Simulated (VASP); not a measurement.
Write the native input for VASP 6.6.1 that does the following.

```
Task                   : band structure
Functional             : LDA
Potentials or basis    : VASP PAW LDA potentials, release 64 (Se, Mo_sv)
Cutoff                 : 520 eV
k mesh                 : 12 × 12 × 1
Occupations            : gaussian, width 0.03 eV
Spin                   : no spin polarisation
Dipole correction      : yes
Further INCAR settings : ALGO = Fast; EDIFF = 1e-07; NBANDS = 20
```

The structure of MoSe2 lies in POSCAR:

```
MoSe2                                   
1.0
    3.2833625318      0.0000000000      0.0000000000
   -1.6416812659      2.8434753648      0.0000000000
    0.0000000000      0.0000000000     21.2250000000
  Se              Mo            
     2     1
Direct
     0.3333333300000021    0.6666666699999979    0.4210026907504664
     0.3333333300000021    0.6666666699999979    0.5789973092495336
     0.6666666699999979    0.3333333300000021    0.5000000000000000
```

One way to write it, as run:

INCAR

```
ALGO = Fast
DIPOL = 0.5 0.5 0.500
EDIFF = 1E-7
ENCUT = 520
IDIPOL = 3
ISIF = 2
ISMEAR = 0
LASPH = True
LCHARG = False
LDIPOL = True
LMAXMIX = 4
LREAL = False
LVACPOTAV = True
LVHAR = True
LWAVE = False
NBANDS = 20
NELM = 80
PREC = Accurate
SIGMA = 0.03
```

KPOINTS

```
k-points
0
Gamma
  12 12 1
```

KPOINTS_OPT

```
explicit points
67
Reciprocal
 0.0000000000  0.0000000000  0.0000000000 1
 0.0357142900  0.0000000000  0.0000000000 1
 0.0714285700  0.0000000000  0.0000000000 1
 0.1071428600  0.0000000000  0.0000000000 1
 0.1428571400  0.0000000000  0.0000000000 1
 0.1785714300  0.0000000000  0.0000000000 1
 0.2142857100  0.0000000000  0.0000000000 1
 0.2500000000  0.0000000000  0.0000000000 1
 0.2857142900  0.0000000000  0.0000000000 1
 0.3214285700  0.0000000000  0.0000000000 1
 0.3571428600  0.0000000000  0.0000000000 1
 0.3928571400  0.0000000000  0.0000000000 1
 0.4285714300  0.0000000000  0.0000000000 1
 0.4642857100  0.0000000000  0.0000000000 1
 0.5000000000  0.0000000000  0.0000000000 1
 0.4791666700  0.0416666700  0.0000000000 1
 0.4583333300  0.0833333300  0.0000000000 1
 0.4375000000  0.1250000000  0.0000000000 1
 0.4166666700  0.1666666700  0.0000000000 1
 0.3958333300  0.2083333300  0.0000000000 1
 0.3750000000  0.2500000000  0.0000000000 1
 0.3541666700  0.2916666700  0.0000000000 1
 0.3333333300  0.3333333300  0.0000000000 1
 0.3137254900  0.3137254900  0.0000000000 1
 0.2941176500  0.2941176500  0.0000000000 1
 0.2745098000  0.2745098000  0.0000000000 1
 0.2549019600  0.2549019600  0.0000000000 1
 0.2352941200  0.2352941200  0.0000000000 1
 0.2156862700  0.2156862700  0.0000000000 1
 0.1960784300  0.1960784300  0.0000000000 1
 0.1764705900  0.1764705900  0.0000000000 1
 0.1568627500  0.1568627500  0.0000000000 1
 0.1372549000  0.1372549000  0.0000000000 1
 0.1176470600  0.1176470600  0.0000000000 1
 0.0980392200  0.0980392200  0.0000000000 1
 0.0784313700  0.0784313700  0.0000000000 1
 0.0588235300  0.0588235300  0.0000000000 1
 0.0392156900  0.0392156900  0.0000000000 1
 0.0196078400  0.0196078400  0.0000000000 1
 0.0000000000  0.0000000000  0.0000000000 1
 0.0000000000  0.0000000000  0.0000000000 1
 0.0062796200 -0.0031398100  0.0000000000 1
-0.0062796200  0.0031398100  0.0000000000 1
 0.0183155500 -0.0091577800  0.0000000000 1
-0.0183155500  0.0091577800  0.0000000000 1
-0.0000000000  0.0054383100  0.0000000000 1
 0.0000000000 -0.0054383100  0.0000000000 1
-0.0000000000  0.0158617300  0.0000000000 1
 0.0000000000 -0.0158617300  0.0000000000 1
 0.5000000000  0.0000000000  0.0000000000 1
 0.5062796200 -0.0031398100  0.0000000000 1
 0.4937203800  0.0031398100  0.0000000000 1
 0.5183155500 -0.0091577800  0.0000000000 1
 0.4816844500  0.0091577800  0.0000000000 1
 0.5000000000  0.0054383100  0.0000000000 1
 0.5000000000 -0.0054383100  0.0000000000 1
 0.5000000000  0.0158617300  0.0000000000 1
 0.5000000000 -0.0158617300  0.0000000000 1
 0.3333333300  0.3333333300  0.0000000000 1
 0.3396129500  0.3301935200  0.0000000000 1
 0.3270537100  0.3364731400  0.0000000000 1
 0.3516488800  0.3241755500  0.0000000000 1
 0.3150177800  0.3424911100  0.0000000000 1
 0.3333333300  0.3387716400  0.0000000000 1
 0.3333333300  0.3278950200  0.0000000000 1
 0.3333333300  0.3491950600  0.0000000000 1
 0.3333333300  0.3174716000  0.0000000000 1
```

Potentials or basis: VASP PAW LDA potentials, release 64 (Se, Mo_sv).

Launch:

```bash
$ cat potpaw_LDA.64/Se/POTCAR potpaw_LDA.64/Mo_sv/POTCAR > POTCAR
$ mpirun -np 1 vasp_std > vasp.out
```

It gave:

| Quantity | Value |
| --- | --- |
| Largest force | 0.510 eV/Å |
| Band gap on the k mesh | 1.56 eV, direct |
| Band gap along the path | 1.56 eV, direct |
| Ionisation potential of the upper face | 5.57 eV |

Caveat: the cell's inner coordinates are idealised or old, which leaves forces on the atoms.

Run time: 2.9 min on 1 thread of Intel(R) Xeon(R) Platinum 8259CL CPU @ 2.50GHz (Skylake/Cascade Lake), with other jobs on the host, peak memory 0.32 GiB.
